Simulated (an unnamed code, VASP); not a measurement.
**One calculation of CsI, two programs**

```xyz
4
Lattice="5.5254 0.0000 0.0000 0.0000 7.8331 0.0000 0.0000 0.0000 5.4914" Properties=species:S:1:pos:R:3 pbc="T T T"
Cs    0.0000    0.0000    1.3279
Cs    2.7627    3.9165    4.1635
I     0.0000    3.9165    1.4406
I     2.7627    0.0000    4.0507
```

The cell comes from a database or a generator and needn't be the stable form of this composition.

Alike in both runs: task single point; functional LDA; k mesh 4 × 4 × 4; occupations gaussian, width 0.05 eV; no spin polarisation.

```csv
,VASP,unnamed code
version,VASP 6.6.1,unnamed code
potentials or method,"VASP PAW LDA potentials, release 64 (Cs_sv, I)","scalar-relativistic, plane waves, PAW"
plane-wave cutoff (eV),520,420
valence electrons in the cell,32,52
```

VASP gave:

```
gap on the k mesh at the Fermi level (eV)       : 3.54
least direct gap on the mesh (eV)               : 3.54
pressure (GPa)                                  : -1.2
largest component of the traceless stress (GPa) : 0.05
rms of the force components (eV/Å)              : 0.010
```

Q: Which values does the unnamed code return?

A: gap on the k mesh at the Fermi level (eV): 3.54; least direct gap on the mesh (eV): 3.54; pressure (GPa): -1.3; largest component of the traceless stress (GPa): 0.05; rms of the force components (eV/Å): 0.010.

Atom by atom the forces differ by 0.000 eV/Å (rms over components). The two sets of potentials don't hold the same shells in valence.

Caveats: spin-orbit coupling is left out, which moves the levels of the heavy elements. A k mesh can miss the band edges.

Time and hardware:

|  | VASP | unnamed code |
| --- | --- | --- |
| wall time | not given | 5.5 s |
| run on | 1 core | 1 thread |
| processor | Intel Xeon Platinum 8375C (Ice Lake) | not recorded |
| launch command | `mpirun -np 1 vasp_std > vasp.out` | `dft run input.yaml --threads 1 --pin off --max-ram 1228MiB --backend cpu --events-out ev --progress --plain --runs-dir out` |

Each run was timed once on a shared host, so it is rough. A time includes anything else that the run computed. The unnamed code was a development build. These times show the scale of the cost.
